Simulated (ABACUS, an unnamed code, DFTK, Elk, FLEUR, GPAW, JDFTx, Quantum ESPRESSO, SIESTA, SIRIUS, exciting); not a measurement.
TiC: 12 runs at one level of theory

```xyz
2
Lattice="0.0000 2.1657 2.1657 2.1657 0.0000 2.1657 2.1657 2.1657 0.0000" Properties=species:S:1:pos:R:3 pbc="T T T"
Ti    0.0000    0.0000    0.0000
C     2.1657    2.1657    2.1657
```

The cell is a database's computed one, not the measured one.

Alike in all runs: task equation of state; functional PBEsol; k mesh 11 × 11 × 11; occupations fermi-dirac, width 0.05 eV; no spin polarisation; no spin-orbit coupling.

| program and potentials | plane-wave cutoff (eV) | notes | equilibrium volume (Å³/atom) | bulk modulus (GPa) |
| --- | --- | --- | --- | --- |
| Quantum ESPRESSO, GBRV 1.5 PBEsol | 612 | - | 9.90 | 267.5 |
| DFTK, PseudoDojo SR PBEsol 0.4.1 standard (PBEsol) | 1143 | - | 9.90 | 267.9 |
| JDFTx, PseudoDojo-SR-PBEsol-0.4.1-standard with smoothed tails | 1143 | - | 9.90 | 267.8 |
| SIRIUS, PseudoDojo 0.4.1 PBEsol standard (scalar relativistic) | 1152 | - | 9.90 | 267.8 |
| SIRIUS, all-electron FP-LAPW, apw+lo standard | - | - | 9.89 | 267.7 |
| Elk, all-electron APW+lo, large basis | - | - | 9.89 | 268.1 |
| ABACUS, PseudoDojo NC SR 0.4.1 PBEsol standard, plane waves | 1143 | - | 9.90 | 267.9 |
| unnamed code, all-electron LAPW, scalar-relativistic | - | - | 9.89 | 267.9 |
| GPAW, PAW data sets generated for this functional | 800 | - | 9.95 | 267.7 |
| exciting, all-electron LAPW+lo, shipped species files, valence relativity iora* | - | - | 9.90 | 268.1 |
| FLEUR, all-electron, FLAPW | - | - | 9.89 | 267.9 |
| SIESTA, files PseudoDojo sr-pbesol-0.4.1-standard, DZP (energy shift 0.003 Ry; two zetas on semicore shells) | - | atomic basis | 9.94 | 268.2 |

The equilibrium volume spans 9.89 (SIRIUS, all-electron FP-LAPW, apw+lo standard) to 9.95 Å³/atom (GPAW, PAW data sets generated for this functional), with all-electron results at 9.89 to 9.90. The bulk modulus spans 267.5 (Quantum ESPRESSO, GBRV 1.5 PBEsol) to 268.2 GPa (SIESTA, files PseudoDojo sr-pbesol-0.4.1-standard, DZP (energy shift 0.003 Ry; two zetas on semicore shells)), with all-electron results at 267.7 to 268.1. Rows in atomic bases carry the error of their basis and grid, which can be large.

The functional is the same throughout but for its coding, so the spread measures potentials, basis and numerics; runs on potential files found faulty are left out.

Run times: PBEsol equation of state in the unnamed code, 63 s on one thread. Time covers all that its run computed. The hosts were shared with other jobs. The unnamed code was a development build. Quantum ESPRESSO was version 7.5.
